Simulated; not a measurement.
**Al3Cu2: equilibrium cell**

Method: plane-wave DFT with PAW (420 eV, 500 eV for r²SCAN). Each run relaxes cell and atoms to zero pressure from this start:

```cif
data_structure
_symmetry_space_group_name_H-M 'P 1'
_symmetry_Int_Tables_number 1
_cell_length_a 4.0920
_cell_length_b 4.0920
_cell_length_c 4.9928
_cell_angle_alpha 90.000
_cell_angle_beta 90.000
_cell_angle_gamma 120.000
_cell_volume 72.40
loop_
_atom_site_label
_atom_site_type_symbol
_atom_site_fract_x
_atom_site_fract_y
_atom_site_fract_z
_atom_site_occupancy
Al1 Al 0.00000 0.00000 0.00000 1
Al2 Al 0.33333 0.66667 0.34993 1
Al3 Al 0.66667 0.33333 0.65007 1
Cu1 Cu 0.33333 0.66667 0.83951 1
Cu2 Cu 0.66667 0.33333 0.16049 1
```

The Γ-centred k-mesh is 12×12×8, the occupation rule is Gaussian smearing, 0.1 eV and the spin treatment is unpolarised.

Lengths are those of the conventional cell, space group P-3m1.

```json
{"functional": "LDA", "a (Å)": "4.055", "c (Å)": "4.933", "volume (Å³/atom)": "14.05", "gap on mesh (eV)": "metal"}
{"functional": "PBEsol", "a (Å)": "4.099", "c (Å)": "4.982", "volume (Å³/atom)": "14.50", "gap on mesh (eV)": "metal"}
{"functional": "PBE", "a (Å)": "4.143", "c (Å)": "5.040", "volume (Å³/atom)": "14.98", "gap on mesh (eV)": "metal"}
{"functional": "r2SCAN", "a (Å)": "4.102", "c (Å)": "4.990", "volume (Å³/atom)": "14.54", "gap on mesh (eV)": "metal"}
```

Cost: 4 runs of about 3.9 core-minutes in all, on Oxide Virtual Turin-like Processor (Zen 5) (shared hosts).